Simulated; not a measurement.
# Deforming AlP

```
Al P
1.0
     0.00000    2.72550    2.72550
     2.72550    0.00000    2.72550
     2.72550    2.72550    0.00000
Al P
1 1
Direct
  0.00000 0.00000 0.00000
  0.75000 0.75000 0.75000
```

Atom numbers follow the list: Al1, P2.

The cell is COD entry 9008831, as deposited and not checked against the literature; nothing was relaxed. It is an old determination, and later ones may differ.

Theory: DFT, PBE, PAW with the program's default frozen-core files, scalar-relativistic.

The runs use a Γ-centred 13×13×13 k mesh, Fermi–Dirac smearing of 0.03 eV, cutoff 420 eV, no spin polarisation.

The unchanged cell is at 2.74 GPa.

Semilocal functionals give too small gaps.

x, y and z are the Cartesian axes of the cell as listed; fractional coordinates follow a strain, and an engineering shear is twice the off-diagonal strain component.

Vzz stands for the principal value of largest size of the field-gradient tensor, whatever its axis.

Task: One change gave: energy change +2.4 meV/atom; stress change (xx, yy, zz, yz, xz, xy) 0.63, 0.63, -1.36, 0.00, 0.00, 0.00 GPa, compression positive; Vzz in 10²¹ V/m²: Al1 0 → -0.25 (η = 0.00), P2 0 → 0.38 (η = 0.00); gap on the k mesh 1.61 → 1.51 eV. Which change was it?
A. atom 1 (Al) moved by (0.0566, 0.0566, 0.0000) Å
B. z strained by -2 % at fixed volume
C. z strained by +2 % at fixed volume

Result: C. For z strained by -2 % at fixed volume: energy change +2.3 meV/atom; stress change (xx, yy, zz, yz, xz, xy) -0.63, -0.63, 1.15, 0.00, 0.00, 0.00 GPa, compression positive; Vzz in 10²¹ V/m²: Al1 0 → 0.26 (η = 0.00), P2 0 → -0.34 (η = 0.00); gap on the k mesh 1.61 → 1.42 eV. For atom 1 (Al) moved by (0.0566, 0.0566, 0.0000) Å: energy change +16.7 meV/atom; stress change (xx, yy, zz, yz, xz, xy) 0.17, 0.17, 0.35, -2.01, -2.01, 0.27 GPa, compression positive; change of the force on Al1 (-0.590, -0.590, 0.103) eV/Å; Vzz in 10²¹ V/m²: Al1 0 → -1.04 (η = 0.92), P2 0 → -0.11 (η = 0.12); gap on the k mesh 1.61 → 1.38 eV.

Task: What force constant does this one finite step give for Al1 along its displacement (all its periodic images move with it)?

Result: k = −ΔF·u/|u|² = 10.43 eV/Å², so the force pulls the atom back.

Run times: 4 timed runs behind this (inputs of 2 atoms) needed 8.4 to 24 s of wall time each, on one thread (processor not recorded). The program was a development build.
